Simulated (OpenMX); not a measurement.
# CoTe2 (P-3m1) in OpenMX: reference runs, part 2 of 2

OpenMX 3.8.5. The steps go on from the part before.

**3. Single point, PBE, collinear spin, ferromagnetic start (atoms moved at random, drawn with an rms of 0.05 Å)**

Contents of CoTe2.dat:

```
System.CurrrentDirectory             ./
System.Name                          CoTe2
DATA.PATH                            ./DFT_DATA13
level.of.stdout                      1
level.of.fileout                     0
Species.Number                       2
<Definition.of.Atomic.Species
  Te  Te7.0-s3p2d2f1         Te_PBE13
  Co  Co6.0H-s3p2d2          Co_PBE13H
Definition.of.Atomic.Species>

Atoms.Number                         3
Atoms.SpeciesAndCoordinates.Unit     FRAC
<Atoms.SpeciesAndCoordinates
    1  Te    0.3214780000    0.6582600000    0.2395160000   8.000  8.000
    2  Te    0.6661910000    0.3398220000    0.7651030000   8.000  8.000
    3  Co    0.0035110000   -0.0011240000    0.0021310000   9.500  7.500
Atoms.SpeciesAndCoordinates>

Atoms.UnitVectors.Unit               Ang
<Atoms.UnitVectors
     3.7573615681    0.0000000000    0.0000000000
    -1.8786807840    3.2539705691    0.0000000000
     0.0000000000    0.0000000000    5.6277571790
Atoms.UnitVectors>

scf.XcType                           GGA-PBE
scf.SpinPolarization                 on
scf.ElectronicTemperature            580.226
scf.energycutoff                     500.0
scf.maxIter                          160
scf.EigenvalueSolver                 band
scf.Kgrid                            9 9 5
scf.Mixing.Type                      rmm-diisk
scf.Init.Mixing.Weight               0.01
scf.Min.Mixing.Weight                0.001
scf.Max.Mixing.Weight                0.2
scf.Mixing.History                   40
scf.Mixing.StartPulay                15
scf.criterion                        1.0e-8
scf.stress.tensor                    on
MD.Type                              nomd
```

Potentials or basis: OpenMX 2013 PBE set, Te7.0-s3p2d2f1, Co6.0H-s3p2d2, grid cutoff 500 Ry.

Started as:

```bash
openmx CoTe2.dat -nt 1 > CoTe2.std
```

CoTe2.out:

```text
Required cutoff energy (Ryd) for 3D-grids = 500.0000
      Used cutoff energy (Ryd) for 3D-grids = 528.5668, 528.5668, 490.8558
  Num. of grids of a-, b-, and c-axes = 45, 45, 75

  Num.Grid1.    45
  Num.Grid2.    45
  Num.Grid3.    75

  Cell_Volume =    464.331842669768 (Bohr^3)
  GridVol     =      0.003057329005 (Bohr^3)
  Cell vectors (bohr) of the grid cell (gtv)
    gtv_a =  0.157786306749,  0.000000000000,  0.000000000000
    gtv_b = -0.078893153373,  0.136646950011,  0.000000000000
    gtv_c =  0.000000000000,  0.000000000000,  0.141798919981
    |gtv_a| =  0.157786306749
    |gtv_b| =  0.157786306746
    |gtv_c| =  0.141798919981

***********************************************************

***********************************************************
                  SCF history at MD= 1
***********************************************************

   SCF=   1  NormRD=  1.000000000000  Uele= -56.638600437581
   SCF=   2  NormRD=  7.354790621729  Uele= -56.753560587986
   SCF=   3  NormRD=  7.305711314696  Uele= -56.761758216465
   SCF=   4  NormRD=  5.316439229330  Uele= -57.394331128940
   SCF=   5  NormRD=  5.320385756766  Uele= -57.689674745096
   SCF=   6  NormRD=  4.850126026089  Uele= -57.647918581916
   SCF=   7  NormRD=  4.225468930790  Uele= -57.700744138603
   SCF=   8  NormRD=  3.807632544931  Uele= -57.794061028993
   SCF=   9  NormRD=  3.311390587961  Uele= -57.799979544373
   SCF=  10  NormRD=  3.043465889942  Uele= -57.878919128834
[... 14 lines left out ...]
   SCF=  25  NormRD=  0.000482194840  Uele= -57.949268488068
   SCF=  26  NormRD=  0.000050830648  Uele= -57.949329491089
   SCF=  27  NormRD=  0.000034551929  Uele= -57.949325942287
   SCF=  28  NormRD=  0.000017338310  Uele= -57.949326537911
   SCF=  29  NormRD=  0.000009521792  Uele= -57.949326457760
   SCF=  30  NormRD=  0.000003607815  Uele= -57.949325818012
   SCF=  31  NormRD=  0.000001320074  Uele= -57.949326009560
   SCF=  32  NormRD=  0.000000435589  Uele= -57.949325978617
   SCF=  33  NormRD=  0.000000082276  Uele= -57.949325950492
   SCF=  34  NormRD=  0.000000013321  Uele= -57.949325957731

***********************************************************
        Total energy (Hartree) at MD = 1
***********************************************************

  Uele.        -57.949325957731

  Ukin.        204.987314894254
  UH0.       -2849.423420637787
  UH1.           0.018929150151
  Una.        -156.325842764535
  Unl.         -55.939439065506
  Uxc0.        -25.173006094342
  Uxc1.        -25.173006093666
  Ucore.      2562.747810244891
  Uhub.          0.000000000000
  Ucs.           0.000000000000
  Uzs.           0.000000000000
  Uzo.           0.000000000000
  Uef.           0.000000000000
  UvdW           0.000000000000
  Utot.       -344.280660366538

  Note:
[... 19 lines left out ...]
  (see also PRB 72, 045121(2005) for the energy contributions)

  Chemical potential (Hartree)      -0.161641514033

***********************************************************
           Eigenvalues (Hartree) of SCF KS-eq.
***********************************************************

   Chemical Potential (Hatree) =  -0.16164151403324
[... 151 lines left out ...]
  dxz         0    1.000140225  1.000140225   2.000280451  -0.000000000
  dyz         0    1.000165592  1.000165592   2.000331183  -0.000000000
   sum over m      5.000623711  5.000623711  10.001247422  -0.000000000
  d3z^2-r^2   1    0.037788727  0.037788727   0.075577453  -0.000000000
  dx^2-y^2    1    0.034949486  0.034949486   0.069898972  -0.000000000
  dxy         1    0.035048891  0.035048891   0.070097783  -0.000000000
  dxz         1    0.031137173  0.031137173   0.062274346  -0.000000000
  dyz         1    0.030120300  0.030120300   0.060240600  -0.000000000
   sum over m      0.169044577  0.169044577   0.338089154  -0.000000000
   sum over m+mul  5.169668288  5.169668288  10.339336576  -0.000000000
  f5z^2-3r^2  0    0.000105314  0.000105314   0.000210628  -0.000000000
  f5xz^2-xr^2 0    0.009600090  0.009600090   0.019200179  -0.000000000
  f5yz^2-yr^2 0    0.009211652  0.009211652   0.018423304  -0.000000000
  fzx^2-zy^2  0    0.002740991  0.002740991   0.005481981  -0.000000000
  fxyz        0    0.003143293  0.003143293   0.006286586  -0.000000000
  fx^3-3*xy^2 0    0.002264238  0.002264238   0.004528476  -0.000000000
  f3yx^2-y^3  0   -0.001363724 -0.001363724  -0.002727449  -0.000000000
   sum over m      0.025701853  0.025701853   0.051403707  -0.000000000
   sum over m+mul  0.025701853  0.025701853   0.051403707  -0.000000000

    2   Te          Up spin      Down spin     Sum           Diff
            multiple
  s           0    0.943939907  0.943939907   1.887879813   0.000000000
   sum over m      0.943939907  0.943939907   1.887879813   0.000000000
  s           1   -0.002745882 -0.002745882  -0.005491765  -0.000000000
   sum over m     -0.002745882 -0.002745882  -0.005491765  -0.000000000
  s           2   -0.001114436 -0.001114436  -0.002228872  -0.000000000
   sum over m     -0.001114436 -0.001114436  -0.002228872  -0.000000000
   sum over m+mul  0.940079588  0.940079588   1.880159177  -0.000000000
  px          0    0.631555835  0.631555835   1.263111669  -0.000000000
  py          0    0.638111775  0.638111775   1.276223550  -0.000000000
  pz          0    0.651204733  0.651204733   1.302409466  -0.000000000
   sum over m      1.920872343  1.920872343   3.841744686  -0.000000000
  px          1   -0.003870852 -0.003870852  -0.007741704  -0.000000000
  py          1   -0.004066570 -0.004066570  -0.008133139  -0.000000000
  pz          1   -0.002659106 -0.002659106  -0.005318211  -0.000000000
   sum over m     -0.010596527 -0.010596527  -0.021193054  -0.000000000
   sum over m+mul  1.910275816  1.910275816   3.820551632  -0.000000000
  d3z^2-r^2   0    1.000054517  1.000054517   2.000109034  -0.000000000
  dx^2-y^2    0    1.000118251  1.000118251   2.000236502  -0.000000000
  dxy         0    1.000147551  1.000147551   2.000295101  -0.000000000
  dxz         0    1.000140786  1.000140786   2.000281571  -0.000000000
  dyz         0    1.000165673  1.000165673   2.000331346  -0.000000000
   sum over m      5.000626777  5.000626777  10.001253555  -0.000000000
  d3z^2-r^2   1    0.037802254  0.037802254   0.075604508  -0.000000000
  dx^2-y^2    1    0.034937688  0.034937688   0.069875377  -0.000000000
  dxy         1    0.035093233  0.035093233   0.070186467  -0.000000000
  dxz         1    0.031180936  0.031180936   0.062361871  -0.000000000
  dyz         1    0.030122370  0.030122370   0.060244739  -0.000000000
   sum over m      0.169136481  0.169136481   0.338272962  -0.000000000
   sum over m+mul  5.169763258  5.169763259  10.339526517  -0.000000000
  f5z^2-3r^2  0    0.000085647  0.000085647   0.000171294  -0.000000000
  f5xz^2-xr^2 0    0.009624787  0.009624787   0.019249573  -0.000000000
  f5yz^2-yr^2 0    0.009230051  0.009230051   0.018460101  -0.000000000
  fzx^2-zy^2  0    0.002753862  0.002753862   0.005507725  -0.000000000
  fxyz        0    0.003151917  0.003151917   0.006303833  -0.000000000
  fx^3-3*xy^2 0    0.002304575  0.002304575   0.004609150  -0.000000000
  f3yx^2-y^3  0   -0.001387125 -0.001387125  -0.002774249  -0.000000000
   sum over m      0.025763714  0.025763714   0.051527427  -0.000000000
   sum over m+mul  0.025763714  0.025763714   0.051527427  -0.000000000

    3   Co          Up spin      Down spin     Sum           Diff
            multiple
  s           0    0.998299002  0.998299002   1.996598003   0.000000000
   sum over m      0.998299002  0.998299002   1.996598003   0.000000000
  s           1    0.222046285  0.222046285   0.444092569   0.000000000
   sum over m      0.222046285  0.222046285   0.444092569   0.000000000
  s           2   -0.005029826 -0.005029826  -0.010059652   0.000000000
   sum over m     -0.005029826 -0.005029826  -0.010059652   0.000000000
   sum over m+mul  1.215315460  1.215315460   2.430630921   0.000000000
  px          0    0.997673566  0.997673566   1.995347132  -0.000000000
  py          0    0.997681098  0.997681098   1.995362196  -0.000000000
  pz          0    0.997509450  0.997509450   1.995018901  -0.000000000
   sum over m      2.992864114  2.992864114   5.985728229  -0.000000000
  px          1    0.077723957  0.077723957   0.155447914   0.000000000
[... 4 lines left out ...]
  d3z^2-r^2   0    0.884236073  0.884236073   1.768472146   0.000000000
  dx^2-y^2    0    0.810992466  0.810992466   1.621984932   0.000000000
  dxy         0    0.808790595  0.808790595   1.617581190   0.000000000
  dxz         0    0.719052237  0.719052237   1.438104474   0.000000000
  dyz         0    0.715352844  0.715352844   1.430705688   0.000000000
   sum over m      3.938424216  3.938424215   7.876848431   0.000000001
  d3z^2-r^2   1    0.000535066  0.000535066   0.001070132  -0.000000000
  dx^2-y^2    1    0.001759857  0.001759857   0.003519714  -0.000000000
  dxy         1    0.001753787  0.001753787   0.003507574   0.000000000
  dxz         1    0.002892262  0.002892262   0.005784524  -0.000000000
  dyz         1    0.003028984  0.003028984   0.006057968  -0.000000000
   sum over m      0.009969956  0.009969956   0.019939912  -0.000000000
   sum over m+mul  3.948394171  3.948394171   7.896788342   0.000000001

***********************************************************
       xyz-coordinates (Ang) and forces (Hartree/Bohr)
***********************************************************

<coordinates.forces
  3
    1    Te    -0.02875   2.14196   1.34794   0.004461146400  0.002776765310  0.011014040672
    2    Te     1.86470   1.10577   4.30581   0.002628198075 -0.003554230761 -0.010979459565
    3    Co    -1.86338   3.25031   0.01199  -0.007344041249  0.000609793594 -0.000564060931
coordinates.forces>

***********************************************************
       Fractional coordinates of the final structure
***********************************************************

     1     Te     0.32147800000000   0.65826000000000   0.23951600000000
     2     Te     0.66619100000000   0.33982200000000   0.76510300000000
     3     Co     0.00351100000000   0.99887600000000   0.00213100000000
```

Run time: 8.5 min. Hardware: 1 thread of Arm Neoverse V1, shared host; peak memory 1.5 GiB.

What came out:

- Free energy: -9368.3675 eV
- Pressure: 4.3 GPa
- Largest force: 0.628 eV/Å
- Band gap on the k mesh: none (metal or under the smearing width)
- Net moment: 0.00 μB per cell
- Mulliken charges: Te -0.09; Co +0.18 e

Forces in eV/Å, atoms in the order of the input:
```
Te   0.229  0.143  0.566
Te   0.135 -0.183 -0.565
Co  -0.378  0.031 -0.029
```

Caveat: Mulliken charges move with the basis; the starting moments collapsed, and a magnetic state may lie lower; the basis of atomic orbitals isn't converged, which shifts pressures, moduli and gaps. Spin-orbit coupling is left out, which matters for the levels of Te.
